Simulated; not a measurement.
**Random displacements in GaN**

Method: DFT PBE, scalar-relativistic, plane waves, PAW. The runs took a 420 eV cutoff, a Γ-centred 12×12×6 mesh and Gaussian smearing (0.05 eV). No spin polarisation. Energies are free energies at this smearing, counted from the undisturbed cell; pressure is positive in compression.

Zero of the scan (as given, not relaxed at this level):

```
Ga N
1.0
     3.18000    0.00000    0.00000
    -1.59000    2.75396    0.00000
     0.00000    0.00000    5.16600
Ga N
2 2
Direct
  0.33333 0.66667 0.00000
  0.66667 0.33333 0.50000
  0.33333 0.66667 0.37500
  0.66667 0.33333 0.87500
```

The atoms are displaced (Å, in the unstrained cell):

| atom | ux | uy | uz |
| --- | --- | --- | --- |
| Ga1 | 0.007 | 0.065 | -0.018 |
| Ga2 | -0.047 | -0.097 | 0.044 |
| N3 | 0.014 | 0.006 | 0.056 |
| N4 | 0.026 | 0.026 | -0.082 |

Strain (Voigt, engineering shear): (-0.0165, -0.0139, 0.0098, 0.0996, 0.0141, -0.0409).

Q: What are the energy change, the stress and the forces?

A: ΔE = 119.2 meV/atom; stress (xx, yy, zz, yz, xz, xy; compression positive) (10.43, 18.80, 12.35, -9.41, 0.43, 4.41) GPa; gap on the mesh 1.61 eV.
| atom | Fx (eV/Å) | Fy | Fz |
| --- | --- | --- | --- |
| Ga1 | 0.32 | -1.51 | 0.93 |
| Ga2 | 0.23 | 0.75 | -1.44 |
| N3 | -0.15 | -0.61 | -1.49 |
| N4 | -0.41 | 1.37 | 2.00 |

Cost: 1 run of about 0.28 core-minutes, on Intel Xeon 6975P-C (Granite Rapids) (shared hosts).